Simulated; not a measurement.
SiC (Moissanite 3C):

```xyz
2
Lattice="0.0000 2.1790 2.1790 2.1790 0.0000 2.1790 2.1790 2.1790 0.0000" Properties=species:S:1:pos:R:3 pbc="T T T"
Si    0.0000    0.0000    0.0000
C     3.2685    3.2685    3.2685
```

Base run:

- Program: an electronic-structure code
- Functional: PBE
- Potentials or basis: built-in PAW soft_1
- Cutoff: 420 eV
- Density cutoff: 1680 eV
- k mesh: 10 × 10 × 10
- Occupations: fermi-dirac, width 0.05 eV
- Spin: no spin polarisation

Its results: band gap on the k mesh 1.36 eV, indirect (least direct gap 4.55 eV); pressure 3.3 GPa.

The run is repeated on the same cell with these changes: potentials or basis from built-in PAW soft_1 to JTH PAW; cutoff from 420 eV to 780 eV; density cutoff from 1680 eV to 6240 eV. What comes out?

Band gap on the k mesh 1.36 eV, indirect (least direct gap 4.57 eV); pressure 2.7 GPa.

Not every run made on this cell is shown here.

Wall times with 2 atoms in the input: PBE single point, 1.2 s on one thread of Intel Xeon at 2.3 GHz; PBE band structure, 3.7 s on 2 threads of Arm Neoverse V1. Each time covers all that its run computed. The hosts were shared with other jobs. The program was a development build.
